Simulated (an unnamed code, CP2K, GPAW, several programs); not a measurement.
## WN2 (P-6m2): methods side by side

WN2 (P-6m2) from a database of computed structures, relaxed with r2SCAN in the unnamed code, was computed with several methods. It is hexagonal, P-6m2 (No. 187); conventional cell a = 2.910 Å, c = 3.893 Å, 9.52 Å³ an atom. W has 6 N at 2.09 Å and 6 W at 2.91 Å; N has 1 N at 1.42 Å and 3 W at 2.09 Å. The values are computed, spin-unpolarised, and not measurements.

```xyz
3
Lattice="2.9100 0.0000 0.0000 -1.4550 2.5202 0.0000 0.0000 0.0000 3.8928" Properties=species:S:1:pos:R:3 pbc="T T T"
W     1.4550    0.8401    1.9464
N     0.0000    0.0000    3.1845
N     0.0000    0.0000    0.7083
```

Gaps and times are for a single point on this cell; volume and bulk modulus come from each method's own relaxation or energy curve at fixed shape, which is too stiff where a cell has free coordinates or axes. Times are rough, from shared hosts (Arm Neoverse V2), and each method has its own mesh and cell size. A double dagger marks a value from a curve with shape and coordinates held. Gaps from k meshes are read at a limited set of points (mesh, symmetry points, PBE's band edges), so each method's own least gap may be somewhat smaller. Minimal bases can be far off for gaps. GLLB-SC's gap includes the derivative discontinuity. d marks a direct gap, i an indirect one (no mark: not told apart), a dash a value that wasn't computed or didn't pass its checks.

```
                              method              kind  gap (eV)  own volume (Å³/atom)  bulk modulus (GPa)  atoms computed  processor time
light PBE (260 eV and a coarse mesh)  light plane-wave    1.04 i                     –                   –               3          0.91 s
                                 PBE         semilocal    1.12 i                  9.67                363‡               3           3.6 s
                              r2SCAN         semilocal    1.24 i                  9.52                389‡               3           8.1 s
                      GLLB-SC (GPAW)   model potential      1.22                     –                   –               3               –
                      PBE/SZV (CP2K)       small basis    1.11 i                 9.86‡                346‡               3               –
                     PBE/DZVP (CP2K)       small basis    1.13 i                 9.59‡                364‡               3               –
              PBE/single zeta (GPAW)       small basis    1.37 i                     –                   –               3               –
```

Against r2SCAN (1.24 eV) and with closed or daggered gaps left aside, the nearest gap at the points sampled is that of GLLB-SC (GPAW) (-0.02 eV) and the farthest that of light PBE (260 eV and a coarse mesh) (-0.20 eV). r2SCAN is only a yardstick of convenience: semilocal gaps usually lie below measured ones, which GLLB-SC and hybrids aim to mend.

Volumes against r2SCAN's: PBE +1.6 %.

No spin-orbit coupling is included; it can move band edges with weight on the heavy atoms by tenths of an eV.
